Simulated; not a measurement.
**SnS (Pnma): single point from an input typed as a dict**

The task is a single point from an input typed as a dict, for SnS (Pnma).

Computed with an electronic-structure code, driven from Python. Level of theory: DFT PBE, plane waves, PAW.

## (1) The structure

Symmetry: Pnma, No. 62, orthorhombic system. Conventional cell: a = 11.200 Å, b = 3.987 Å, c = 4.334 Å, α = 90.00°, β = 90.00°, γ = 90.00°. Sn (site symmetry m) has 3 S at 2.63 to 2.67 Å as nearest neighbours. S (site symmetry m) has 3 Sn at 2.63 to 2.67 Å as nearest neighbours.

No structure file is read: the coordinates are typed or built in the script.

## (2) Script

deck_sns.py reads:

```python
"""Single point of SnS through the engine session."""

import warnings

import dft as az
import pandas as pd

warnings.simplefilter("ignore", az.DeckWarning)

inputs = {
    "crystal": {
        "lattice": [[11.2, 0.0, 0.0], [0.0, 3.987, 0.0], [0.0, 0.0, 4.334]],
        "atoms": [
            {"symbol": "Sn", "position": [0.1194, 0.25, 0.1198]},
            {"symbol": "Sn", "position": [0.3806, 0.75, 0.6198]},
            {"symbol": "Sn", "position": [0.6194, 0.25, 0.3802]},
            {"symbol": "Sn", "position": [0.8806, 0.75, 0.8802]},
            {"symbol": "S", "position": [0.8508, 0.25, 0.4793]},
            {"symbol": "S", "position": [0.6492, 0.75, 0.9793]},
            {"symbol": "S", "position": [0.3508, 0.25, 0.0207]},
            {"symbol": "S", "position": [0.1492, 0.75, 0.5207]},
        ],
    },
    "kpoints": {"mp_grid": {"grid": [2, 4, 4]}},
    "hamiltonian": {"xc": "pbe"},
    "scf": {"occupations": {"method": "fixed"}, "convergence": {"dr2_threshold": 1e-11}},
    "output": {"forces": True, "stress": True, "eigenvalues": True},
}

out = az.Session.from_dict(inputs).plan(threads=1).execute()
data = out.report

energy = data["free_energy_ev"]
print("SnS: {:.6f} eV = {:.6f} Ry = {:.6f} Ha".format(energy, energy / 13.605693, energy / 27.211386))
print("Fermi level {:.4f} eV, {} k-points, {} symmetry operations".format(data["fermi_energy_ev"], data["n_kpoints"], data["n_symmetry_ops"]))

# forces in eV per angstrom
table = pd.DataFrame(data["forces_ev_ang"], columns=["fx", "fy", "fz"])
table.insert(0, "atom", [site["symbol"] for site in data["lattice"]["sites"]])
print(table.round(4).to_string())

print("band  energy (eV)  occupation, at k =", data["kpoints_frac"][0])
for band, (e, occ) in enumerate(zip(data["eigenvalues_ev"][0], data["occupations"][0]), start=1):
    print(f"{band:4d} {e:12.4f} {occ:9.4f}")
```

## (3) The calls as engine input

The engine receives this input:

```yaml
crystal:
  lattice:
    - [11.2, 0.0, 0.0]
    - [0.0, 3.987, 0.0]
    - [0.0, 0.0, 4.334]
  atoms:
    - { symbol: Sn, position: [0.1194, 0.25, 0.1198] }
    - { symbol: Sn, position: [0.3806, 0.75, 0.6198] }
    - { symbol: Sn, position: [0.6194, 0.25, 0.3802] }
    - { symbol: Sn, position: [0.8806, 0.75, 0.8802] }
    - { symbol: S, position: [0.8508, 0.25, 0.4793] }
    - { symbol: S, position: [0.6492, 0.75, 0.9793] }
    - { symbol: S, position: [0.3508, 0.25, 0.0207] }
    - { symbol: S, position: [0.1492, 0.75, 0.5207] }
kpoints:
  mp_grid:
    grid: [2, 4, 4]
hamiltonian:
  xc: pbe
scf:
  occupations:
    method: fixed
  convergence:
    dr2_threshold: 1.0e-11
output:
  forces: true
  stress: true
  eigenvalues: true
```

## (4) The run

Command:

```bash
$ python deck_sns.py
```

Q: Predict the main results. Wanted: free energy; gap on the mesh; pressure; largest force.

The runs gave:

```
       quantity                                value
    free energy  -27708.6948 eV (-3463.5869 eV/atom)
gap on the mesh                              0.99 eV
       pressure                             2.32 GPa
  largest force                           0.126 eV/Å
```

In words: On the mesh the gap is 0.99 eV; the true edges may lie between its points. Against the measured gap of SnS, 1.09 eV (indirect; 300 K; “Linear dichroism of the optical properties of SnS and SnSe van der Waals crystals”, 2024, arxiv:2409.17412), the calculated 0.99 eV is off by -9.2 %. 4 values of this kind are on record (1.09 to 1.28 eV); this one was drawn at random among those near their median. Semilocal functionals underestimate gaps, which is the main cause of such a shortfall; excitons and temperature, left out, lower measured gaps and so can't explain it. The pressure of 2.3 GPa means that the cell would grow if relaxed at this level. Forces reach 0.13 eV/Å, so the atoms aren't at rest. The computed bands are complete only to about 2.6 eV above the Fermi level. Under fixed occupations the level called the Fermi level is the highest filled one on the SCF mesh; off the mesh a filled band can lie a little above it. Only differences from the Fermi energy are physical; the zero of the scale is a convention. Levels are Kohn-Sham eigenvalues on this mesh, without spin-orbit coupling.

**Sources of the measured values.**

From “Linear dichroism of the optical properties of SnS and SnSe van der Waals crystals”, 2024, arxiv:2409.17412, for a bulk crystal of SnS at 300 K: band gap 1.09 eV (indirect).

Timing: two timed runs behind this (inputs of 8 atoms) needed 11 s of wall time each, on one thread of Arm Neoverse V2. The hosts were shared with other jobs. The program was a development build.
